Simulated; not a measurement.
Calculated ¹⁷O NMR of the central transition for Al₂Si₂H₄O₉

Cell: a computed structure from the Materials Project (it need not be an observed phase).

```cif
data_Al2Si2H4O9
_symmetry_space_group_name_H-M 'Cm'
_symmetry_Int_Tables_number 8
_cell_length_a 5.2480
_cell_length_b 9.0192
_cell_length_c 7.1375
_cell_angle_alpha 90.000
_cell_angle_beta 91.839
_cell_angle_gamma 90.000
loop_
_atom_site_label
_atom_site_type_symbol
_atom_site_symmetry_multiplicity
_atom_site_Wyckoff_symbol
_atom_site_fract_x
_atom_site_fract_y
_atom_site_fract_z
Al Al 4 b 0.1766 0.1645 0.4822
Si Si 4 b 0.4927 0.8293 0.8709
H5 H 2 a 0.8833 0.0000 0.6457
H6 H 2 a 0.3962 0.0000 0.2397
H7 H 4 b 0.3358 0.3227 0.2214
O9 O 4 b 0.7521 0.7554 0.9661
O11 O 2 a 0.4941 0.0000 0.9485
O12 O 4 b 0.4862 0.1888 0.6450
O14 O 2 a 0.0677 0.0000 0.6354
O15 O 4 b 0.3615 0.3080 0.3562
O17 O 2 a 0.2823 0.0000 0.3446
```

One atom of each set is listed; the run and its k-mesh use a cell of 17 atoms with edges of 5.22, 5.22, 7.14 Å.

Level of theory: DFT, PBE, plane waves and PAW, scalar-relativistic, 420 eV cutoff, Γ-centred 5×5×3 k-points, Fermi–Dirac smearing 0.02 eV.

¹⁷O has I = 5/2 and Q = -25.58 mb (Pyykkö 2018); at 23.5 T its Larmor frequency is ν₀ = 135.7 MHz. Only the quadrupole interaction is simulated: positions count from each site's isotropic chemical shift, and J coupling is left out, as are shift anisotropy and dipolar coupling, which fast spinning averages.

(1) What does the ¹⁷O spectrum (fast magic-angle spinning) show for each site?

## Answers

(1) 

| site | first shell | C_Q (MHz) | η | P_Q (MHz) | δ_QIS (ppm) | breadth (kHz) |
| --- | --- | --- | --- | --- | --- | --- |
| O9 | 2 Si at 1.64 Å, angle 131°; also 1 H at 1.96 Å | -5.08 | 0.55 | 5.33 | -9.25 | 2.91 |
| O11 | 2 Si at 1.64 Å, angle 140° | -5.49 | 0.50 | 5.71 | -10.6 | 3.35 |
| O12 | 1 Si at 1.62 Å, 2 Al at 1.98–2.04 Å | -3.55 | 0.99 | 4.09 | -5.46 | 1.62 |
| O14 | 1 H at 0.97 Å, 2 Al at 1.94 Å | -7.50 | 0.51 | 7.82 | -19.9 | 6.28 |
| O15 | 1 H at 0.98 Å, 2 Al at 1.87 Å | -7.41 | 0.70 | 7.99 | -20.8 | 6.48 |
| O17 | 1 H at 0.97 Å, 2 Al at 1.87 Å | -7.85 | 0.65 | 8.38 | -22.9 | 7.17 |

δ_QIS = −(ν_Q²/30ν₀²)[I(I+1) − 3/4](1 + η²/3) × 10⁶ ppm with ν_Q = 3|C_Q|/[2I(2I−1)]; it falls as 1/B₀² in ppm, and the breadth as 1/B₀ in kHz.

At O14, O15 and O17 V_zz points along its shortest bond, to H (within 7°) in each case. At O9 and O11 V_zz runs parallel to the line that joins its two neighbours (within 1°) in each case.

The largest force is 0.3 eV/Å, so the atoms aren't at the calculated equilibrium and relaxing them would move these values.

Hardware: 1 thread of Arm Neoverse V1 (aarch64; 28 cores open to the job, memory cap 2.5 GiB, no GPU), a shared host with a load of 0.8 a core. Wall time 40 s, CPU time 40 s, peak memory 0.45 GiB.
